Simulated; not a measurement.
# PtSeS (P3m1): equation of state

Aim: energy against volume of PtSeS in PBE, for its equilibrium volume and stiffness.

All numbers are computed with an electronic-structure code; they aren't measurements. Logs are shortened: lines on timing, memory, paths and dates and some standing lists are left out, and cuts for length are marked.

**1. The structure**

The structure is trigonal, space group P3m1 (No. 156). Conventional cell: a = 3.682 Å, b = 3.682 Å, c = 5.426 Å, α = 90.00°, β = 90.00°, γ = 120.00°. Pt (site symmetry 3m) has 3 S at 2.44 Å and 3 Se at 2.51 Å as nearest neighbours. Se (site symmetry 3m) is surrounded by 3 Pt at 2.51 Å. Around S (site symmetry 3m) lie 3 Pt at 2.44 Å.

The cell comes from a database or a generator and needn't be the stable form of this composition.

**2. Single point, PBE, 19.97 Å³/atom (volume scaled by 0.94)**

File input.yaml:

```yaml
crystal:
  lattice:
    - [3.607309584, 0.0, 0.0]
    - [-1.803654792, 3.1240217391, 0.0]
    - [0.0, 0.0, 5.3156064686]
  atoms:
    - { symbol: Pt, position: [0.3333333333, 0.6666666667, 0.008069] }
    - { symbol: Se, position: [0.0, 0.0, 0.76167] }
    - { symbol: S, position: [0.6666666667, 0.3333333333, 0.230261] }
hamiltonian:
  xc: pbe
  pseudopotentials: { kind: paw }
kpoints:
  mp_grid: { grid: [8, 8, 5] }
scf:
  occupations: { method: fermi_dirac, width: 0.05 }
output:
  forces: true
  stress: true
  eigenvalues: true
```

Potentials or basis: built-in PAW.

Started as:

```sh
$ dft run input.yaml --threads 2 --pin off --max-ram 5120MiB --backend cpu --events-out ev --progress --plain --runs-dir out
```

What it wrote:

```text
Warning: RAYON_NUM_THREADS=2 ignored (pool sized by the plan → 2); use --threads N
Engine: dft, aarch64-unknown-linux-gnu
Pseudopotentials: kind: paw
Pseudopotential: Pt, paw, valence charge 18, recommended cutoff 420 eV (normal), Pt.paw
Pseudopotential: Se, paw, valence charge 16, recommended cutoff 420 eV (normal), Se.paw
Pseudopotential: S, paw, valence charge 6, recommended cutoff 420 eV (normal), S.paw
Functional definition: PBE
  parameter kappa = 0.804
  parameter beta = 0.06672455060314922
  exchange = pbe_x(kappa = kappa, mu = beta*pi^2/3)
  correlation = pbe_c(beta = beta)
Crystal: 3 atoms, lattice volume = 59.903 Å³
Basis set: ecut = 420 eV, 1145 PW (Γ), exchange–correlation on 50×50×72 points (8 copies of the dense FFT grid, shifted against one another)
Bands: 24, of which v1, the nominal top of the filled ones, is band 20 counted from 1 (19 counted from 0)
Symmetry: 6 space group operations
Space group: P3m1 (ITA 156), of the structure as read, at distance tolerance 3.9e-5 Å
k-points: 40 of 320 (time reversal used)
Non-local potential: Pt, projectors of the file, l = 0: 3, l = 1: 2, l = 2: 2, l = 3: 1
Non-local potential: Se, projectors of the file, l = 0: 2, l = 1: 2, l = 2: 3, l = 3: 1
Non-local potential: S, projectors of the file, l = 0: 2, l = 1: 2, l = 2: 2
PAW form: soft (Blöchl's): semilocal exchange-correlation on the pseudo side does not see the compensation charge
PAW one-centre angular grid: Pt, 590 points (default); XC on 64 Gauss nodes
PAW one-centre angular grid: Se, 590 points (default); XC on 64 Gauss nodes
PAW one-centre angular grid: S, 110 points (default); XC on 64 Gauss nodes
Initial density: superposition of atomic densities (neutral atoms: chi_scale 0, normalization atom), corrected by the library's trained network
Initial wavefunctions: pseudopotential atomic-orbital guess
Functional: x = pbe(κ = 0.804, μ = 0.2195149727645171), c = pbe(β = 0.06672455060314922)
SCF iter   1: F=—  HF=-18895.175468 eV  |F-HF|=—  |Δ(HF+E_count)|=         —  Δρ=3.34e-3  dr2=9.29e-3  ethr=1.77e-3  ⟨swp⟩=5.5  Hψ=4156  notcnv=0
preconditioner: auto → Resta (q_TF=auto, 2.551 Å⁻¹)  ε∞=6.6  [insulator: Δε(μ)=0.657 eV  Ē_g=9.541 eV  σ=0.050 eV  W_gap=1.00  n_scr=22 (ndim 8)  ℏωp=22.5 eV  f_vac=0.043  D(μ)=0.00/eV (n_scr^D=0)  ε∞_Penn≈6.6]
SCF iter   2: F=—  HF=-18895.174876 eV  |F-HF|=—  |Δ(HF+E_count)|=   5.93e-4  Δρ=1.57e-3  dr2=1.89e-3  ethr=2.32e-5  ⟨swp⟩=2.0  Hψ=1480  notcnv=0
SCF iter   3: F=—  HF=-18895.174881 eV  |F-HF|=—  |Δ(HF+E_count)|=   5.76e-6  Δρ=6.58e-4  dr2=3.16e-4  ethr=4.73e-6  ⟨swp⟩=2.2  Hψ=1234  notcnv=0
SCF iter   4: F=—  HF=-18895.174892 eV  |F-HF|=—  |Δ(HF+E_count)|=   1.11e-5  Δρ=1.88e-4  dr2=3.52e-5  ethr=7.90e-7  ⟨swp⟩=2.0  Hψ=1366  notcnv=0
SCF iter   5: F=—  HF=-18895.174918 eV  |F-HF|=—  |Δ(HF+E_count)|=   2.52e-5  Δρ=9.24e-5  dr2=5.76e-6  ethr=8.81e-8  ⟨swp⟩=2.0  Hψ=1226  notcnv=0
SCF iter   6: F=—  HF=-18895.174923 eV  |F-HF|=—  |Δ(HF+E_count)|=   4.91e-6  Δρ=2.92e-5  dr2=8.50e-7  ethr=1.44e-8  ⟨swp⟩=2.0  Hψ=1600  notcnv=0
SCF iter   7: F=-18895.174923 eV  HF=-18895.174923 eV  |F-HF|=1.71e-7  |Δ(HF+E_count)|=   1.05e-7  Δρ=1.15e-5  dr2=7.07e-8  ethr=2.50e-10  ⟨swp⟩=3.0  Hψ=3972  notcnv=0
SCF 1 converged in 7 iterations: F = -18895.174923 eV  dr2 = 7.07e-8
SCF converged after 7 iterations
Free energy (F): -18895.174923 eV
Harris-Foulkes:  -18895.174923 eV  (|F-HF|=1.71e-7)
Internal energy: -18895.174826 eV  (E = F + TS)
E sigma→0 (E₀):  -18895.174874 eV
Entropy (-TS):   -0.000097 eV (-0.032 meV/atom)
Fermi energy:    11.733348 eV
--- Per-component energies (eV) ---
  E_band       = -669.485773
  E_kinetic    = 864.667425
  E_local      = -5482.032439  (includes V_loc(G=0)·N_el)
  E_nonlocal   = -367.901368
  E_hartree    = 2440.505272
  E_xc         = -464.182913
  E_vxc        = -489.946214  (∫ρ·V_xc dr)
  E_paw        = -11965.793953  (= ΣΔE_a)
  E_vpaw       = -75.276094  (= ΣTr[D̂ρ^β])
  E_aug_tail   = -0.000382  (compensation charges beyond the density's cutoff)
  E_ewald      = -3920.436468
  E_smearing   = -0.000097  (= −TS)
  E_closure    = 0.000000  (closes the sum)
  Σ components = -18895.174923   (vs F -18895.174923, Δ=0.00e0)
--- Forces (eV/Å), atoms counted from 1 ---
  atom   1  Pt     0.00000000     0.00000000     0.10994687
  atom   2  Se     0.00000000    -0.00000000    -0.67027367
  atom   3  S      0.00000000     0.00000000     0.56032020
  max |Σ_I F_I| component: 6.60e-6 eV/Å
--- Stress (GPa, compression-positive) ---
        8.337817      -0.000000      -0.000000
       -0.000000       8.337817       0.000000
       -0.000000       0.000000       5.678809
  P = ⅓ Tr σ = 7.4515 GPa (74.515 kbar)
--- Band table (eV; the first three rows and the last of 40) ---
  k-point 0: bands = ["-87.9315", "-42.1722", "-42.1722", "-42.0877", "-36.7584", "-36.7584", "-36.7249", "-36.7249", "-36.7116", "-3.8675", "-1.1833", "4.6495", "5.0127", "5.0127", "7.6189", "7.6189", "9.2608", "10.5594", "10.5594", "11.4509", "13.6446", "13.6446", "15.9654", "16.4887"]
  k-point 1: bands = ["-87.9315", "-42.1722", "-42.1722", "-42.0877", "-36.7584", "-36.7584", "-36.7249", "-36.7249", "-36.7116", "-3.7811", "-1.3962", "5.0197", "5.0197", "5.0205", "7.6135", "7.6135", "9.2013", "10.4859", "10.4859", "10.9269", "13.7981", "13.7981", "16.1320", "17.1296"]
  k-point 2: bands = ["-87.9315", "-42.1722", "-42.1722", "-42.0878", "-36.7584", "-36.7584", "-36.7249", "-36.7249", "-36.7116", "-3.6118", "-1.7499", "5.0311", "5.0311", "5.7168", "7.6052", "7.6052", "8.9563", "10.2275", "10.3749", "10.3749", "14.0528", "14.0528", "16.5539", "18.0569"]
  k-point 39: bands = ["-87.9311", "-42.1863", "-42.1818", "-42.0859", "-36.7584", "-36.7577", "-36.7253", "-36.7244", "-36.7112", "-1.9573", "-1.6450", "4.7260", "5.2858", "5.8122", "6.8529", "7.1749", "7.8968", "8.2319", "9.3595", "9.6632", "12.9557", "13.6183", "17.5672", "18.7038"]
```

It took 2.2 s on 2 threads of Arm Neoverse V2, shared host; peak memory 0.38 GiB.

Results:

```
Free energy            : -18895.1749 eV
Pressure               : 7.5 GPa
Largest force          : 0.670 eV/Å
Band gap on the k mesh : 0.63 eV, indirect (least direct gap 0.88 eV)
```

Caveat: odd divisions of the mesh miss points on the zone boundary, where band edges often lie, so the gap on the mesh can be too wide; spin-orbit coupling is left out, which moves the levels of the heavy elements.

**3. Single point, PBE, 20.39 Å³/atom (volume scaled by 0.96)**

input.yaml, as its differences from that of step 2:

```diff
@@ -2,5 +2,5 @@
   lattice:
-    - [3.607309584, 0.0, 0.0]
-    - [-1.803654792, 3.1240217391, 0.0]
-    - [0.0, 0.0, 5.3156064686]
+    - [3.6327140096, 0.0, 0.0]
+    - [-1.8163570048, 3.1460226171, 0.0]
+    - [0.0, 0.0, 5.3530415504]
   atoms:
```

Potentials or basis: built-in PAW.

Started as:

```sh
$ dft run input.yaml --threads 2 --pin off --max-ram 5120MiB --backend cpu --events-out ev --progress --plain --runs-dir out
```

Wall time 2.2 s (2 threads of Arm Neoverse V2, shared host); peak memory 0.38 GiB.

It converged, with:

| Property | Result |
| --- | --- |
| Free energy | -18895.2220 eV |
| Pressure | 4.5 GPa |
| Largest force | 0.357 eV/Å |
| Band gap on the k mesh | 0.59 eV, indirect (least direct gap 0.87 eV) |

Caveat: odd divisions of the mesh miss points on the zone boundary, where band edges often lie, so the gap on the mesh can be too wide; spin-orbit coupling is left out, which moves the levels of the heavy elements.

**4. Single point, PBE, 20.82 Å³/atom (volume scaled by 0.98)**

input.yaml, as its differences from that of step 3:

```diff
@@ -2,5 +2,5 @@
   lattice:
-    - [3.6327140096, 0.0, 0.0]
-    - [-1.8163570048, 3.1460226171, 0.0]
-    - [0.0, 0.0, 5.3530415504]
+    - [3.6577680014, 0.0, 0.0]
+    - [-1.8288840007, 3.1677200104, 0.0]
+    - [0.0, 0.0, 5.3899602449]
   atoms:
@@ -20 +20,5 @@
   eigenvalues: true
+  write_density: true
+  write_potential: true
+  elf: true
+  volumetric_format: npy
```

Started as:

```sh
$ dft run input.yaml --threads 2 --pin off --max-ram 5120MiB --backend cpu --events-out ev --progress --plain --runs-dir out
```

It took 3.2 s on 2 threads of Arm Neoverse V2, shared host; peak memory 0.39 GiB.

Results (log left out):

```yaml
Free_energy: -18895.2467 eV
Pressure: 1.8 GPa
Largest_force: 0.071 eV/Å
Band_gap_on_the_k_mesh: 0.57 eV, indirect (least direct gap 0.85 eV)
```

Caveat: odd divisions of the mesh miss points on the zone boundary, where band edges often lie, so the gap on the mesh can be too wide; spin-orbit coupling is left out, which moves the levels of the heavy elements; this functional lacks dispersion, which binds the layers, so the pressure and a relaxed spacing across them are unreliable.

**5. Single point, PBE, 21.24 Å³/atom**

input.yaml, as its differences from that of step 4:

```diff
@@ -2,5 +2,5 @@
   lattice:
-    - [3.6577680014, 0.0, 0.0]
-    - [-1.8288840007, 3.1677200104, 0.0]
-    - [0.0, 0.0, 5.3899602449]
+    - [3.6824833998, 0.0, 0.0]
+    - [-1.8412416999, 3.1891241733, 0.0]
+    - [0.0, 0.0, 5.42638]
   atoms:
@@ -20,5 +20 @@
   eigenvalues: true
-  write_density: true
-  write_potential: true
-  elf: true
-  volumetric_format: npy
```

Started as:

```sh
$ dft run input.yaml --threads 2 --pin off --max-ram 5120MiB --backend cpu --events-out ev --progress --plain --runs-dir out
```

It took 2.3 s on 2 threads of Arm Neoverse V2, shared host; peak memory 0.39 GiB.

The run converged. Its results:

```yaml
Free_energy: -18895.2514 eV
Pressure: -0.6 GPa
Largest_force: 0.190 eV/Å
Band_gap_on_the_k_mesh: 0.54 eV, indirect (least direct gap 0.84 eV)
```

Caveat: odd divisions of the mesh miss points on the zone boundary, where band edges often lie, so the gap on the mesh can be too wide; spin-orbit coupling is left out, which moves the levels of the heavy elements; this functional lacks dispersion, which binds the layers, so the pressure and a relaxed spacing across them are unreliable.

**6. Single point, PBE, 21.67 Å³/atom (volume scaled by 1.02)**

input.yaml, as its differences from that of step 5:

```diff
@@ -2,5 +2,5 @@
   lattice:
-    - [3.6824833998, 0.0, 0.0]
-    - [-1.8412416999, 3.1891241733, 0.0]
-    - [0.0, 0.0, 5.42638]
+    - [3.7068714178, 0.0, 0.0]
+    - [-1.8534357089, 3.2102448165, 0.0]
+    - [0.0, 0.0, 5.4623173387]
   atoms:
@@ -20 +20,5 @@
   eigenvalues: true
+  write_density: true
+  write_potential: true
+  elf: true
+  volumetric_format: npy
```

Potentials or basis: built-in PAW.

Started as:

```sh
$ dft run input.yaml --threads 2 --pin off --max-ram 5120MiB --backend cpu --events-out ev --progress --plain --runs-dir out
```

It took 3.3 s on 2 threads of Arm Neoverse V2, shared host; peak memory 0.39 GiB.

The run converged. Its results:

| Property | Result |
| --- | --- |
| Free energy | -18895.2383 eV |
| Pressure | -2.7 GPa |
| Largest force | 0.429 eV/Å |
| Band gap on the k mesh | 0.52 eV, indirect (least direct gap 0.83 eV) |

Caveat: odd divisions of the mesh miss points on the zone boundary, where band edges often lie, so the gap on the mesh can be too wide; spin-orbit coupling is left out, which moves the levels of the heavy elements; this functional lacks dispersion, which binds the layers, so the pressure and a relaxed spacing across them are unreliable.

**7. Single point, PBE, 22.09 Å³/atom (volume scaled by 1.04)**

input.yaml, as its differences from that of step 6:

```diff
@@ -2,5 +2,5 @@
   lattice:
-    - [3.7068714178, 0.0, 0.0]
-    - [-1.8534357089, 3.2102448165, 0.0]
-    - [0.0, 0.0, 5.4623173387]
+    - [3.7309426859, 0.0, 0.0]
+    - [-1.865471343, 3.2310911461, 0.0]
+    - [0.0, 0.0, 5.4977879257]
   atoms:
@@ -20,5 +20 @@
   eigenvalues: true
-  write_density: true
-  write_potential: true
-  elf: true
-  volumetric_format: npy
```

Started as:

```sh
$ dft run input.yaml --threads 2 --pin off --max-ram 5120MiB --backend cpu --events-out ev --progress --plain --runs-dir out
```

It took 2.4 s on 2 threads of Arm Neoverse V2, shared host; peak memory 0.39 GiB.

Results (log left out):

```yaml
Free_energy: -18895.2096 eV
Pressure: -4.5 GPa
Largest_force: 0.647 eV/Å
Band_gap_on_the_k_mesh: 0.50 eV, indirect (least direct gap 0.82 eV)
```

Caveat: odd divisions of the mesh miss points on the zone boundary, where band edges often lie, so the gap on the mesh can be too wide; spin-orbit coupling is left out, which moves the levels of the heavy elements; this functional lacks dispersion, which binds the layers, so the pressure and a relaxed spacing across them are unreliable.

**8. Single point, PBE, 22.52 Å³/atom (volume scaled by 1.06)**

input.yaml, as its differences from that of step 7:

```diff
@@ -2,5 +2,5 @@
   lattice:
-    - [3.7309426859, 0.0, 0.0]
-    - [-1.865471343, 3.2310911461, 0.0]
-    - [0.0, 0.0, 5.4977879257]
+    - [3.7547072928, 0.0, 0.0]
+    - [-1.8773536464, 3.2516718994, 0.0]
+    - [0.0, 0.0, 5.5328066273]
   atoms:
@@ -20 +20,5 @@
   eigenvalues: true
+  write_density: true
+  write_potential: true
+  elf: true
+  volumetric_format: npy
```

Started as:

```sh
$ dft run input.yaml --threads 2 --pin off --max-ram 5120MiB --backend cpu --events-out ev --progress --plain --runs-dir out
```

Run time: 3.4 s. Hardware: 2 threads of Arm Neoverse V2, shared host; peak memory 0.4 GiB.

It converged, with:

| Item | Value |
| --- | --- |
| Free energy | -18895.1668 eV |
| Pressure | -6.2 GPa |
| Largest force | 0.846 eV/Å |
| Band gap on the k mesh | 0.48 eV, indirect (least direct gap 0.80 eV) |

Caveat: odd divisions of the mesh miss points on the zone boundary, where band edges often lie, so the gap on the mesh can be too wide; spin-orbit coupling is left out, which moves the levels of the heavy elements; this functional lacks dispersion, which binds the layers, so the pressure and a relaxed spacing across them are unreliable.

**9. Equation of state, PBE**

Potentials or basis: built-in PAW.

This step only gathers the single runs of the series.

What came out:

* Equilibrium volume: 21.14 Å³/atom
* Bulk modulus at fixed shape and positions: 114 GPa
* Pressure derivative of the bulk modulus: 4.9

Energy against volume, from the lowest point:
```tsv
volume (Å³/atom)	energy (meV/atom)
19.968	25.49
20.393	9.78
20.817	1.57
21.242	0.00
21.667	4.35
22.092	13.94
22.517	28.19
```

Caveat: the cell was scaled at fixed shape and fractional positions, which overstates the stiffness of a crystal with free parameters, most of all of layers and chains; this functional lacks dispersion, which binds the layers, so the pressure and a relaxed spacing across them are unreliable. Spin-orbit coupling is left out, which matters for the levels of Pt.
